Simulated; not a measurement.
# CsO under changes of volume

One of the cells (26.113 Å³/atom); the others are scaled copies at fixed shape and fractional positions:

```
CELL_PARAMETERS angstrom
-2.16100 3.21500 3.75850
2.16100 -3.21500 3.75850
2.16100 3.21500 -3.75850
ATOMIC_POSITIONS crystal
Cs 0.25000 0.25000 0.00000
Cs 0.75000 0.75000 0.00000
O 0.38000 0.00000 0.38000
O 0.62000 0.00000 0.62000
```

```yaml
Program: an electronic-structure code
Functional: PBE
Potentials_or_basis: built-in PAW
Cutoff: "420 eV (not typed: the program's choice for these potentials)"
k_mesh: 8 × 8 × 8
Occupations: fermi-dirac, width 0.05 eV
Spin: no spin polarisation
```

```csv
volume (Å³/atom),energy over the lowest point (meV/atom),pressure (GPa),gap on the mesh (eV),largest force (eV/Å)
24.546,18.00,3.0,1.93,0.235
25.068,9.67,2.1,1.89,0.386
25.590,4.07,1.3,1.85,0.526
26.113,0.95,0.6,1.82,0.656
26.635,0.00,0.0,1.78,0.778
27.157,?,?,?,?
27.679,3.79,-1.1,1.71,0.996
```

Question: What does the run at 27.157 Å³/atom give?

Answer: Energy over the lowest point 1.02 meV/atom; pressure -0.6 GPa; gap on the mesh 1.75 eV; largest force 0.890 eV/Å.

Worked out: A Birch-Murnaghan fit of order 3 (a polynomial in V^(-2/3)) to the other rows has its minimum at 26.61 Å³/atom with B0 = V·E''(V) = 31 GPa and B' = 4.7 at fixed shape and positions, which overstates the stiffness. It gives 1.02 meV/atom at 27.157 Å³/atom, against the run's 1.02, and -dE/dV = -0.6 GPa, against -0.6. A straight line through the other rows of the gap, of slope -1.82 eV per unit of ln V, gives 1.75 eV, against the run's 1.75.

Energies are extrapolated to zero smearing.

Caveats: spin-orbit coupling is left out, which moves the levels of the heavy elements.

A mesh can miss the band edges.

Timing: 7 timed runs behind this (PBE single point; inputs of 4 atoms) took 5.7 to 9.4 s of wall time each (median 8.1 s), on 2 threads of Intel Xeon at 2.6 GHz (Ice Lake). Launch command: `dft run input.yaml --threads 2 --pin off --max-ram 5120MiB --backend cpu --events-out ev --progress --plain --runs-dir out`. The hosts were shared, and the program was a development build.
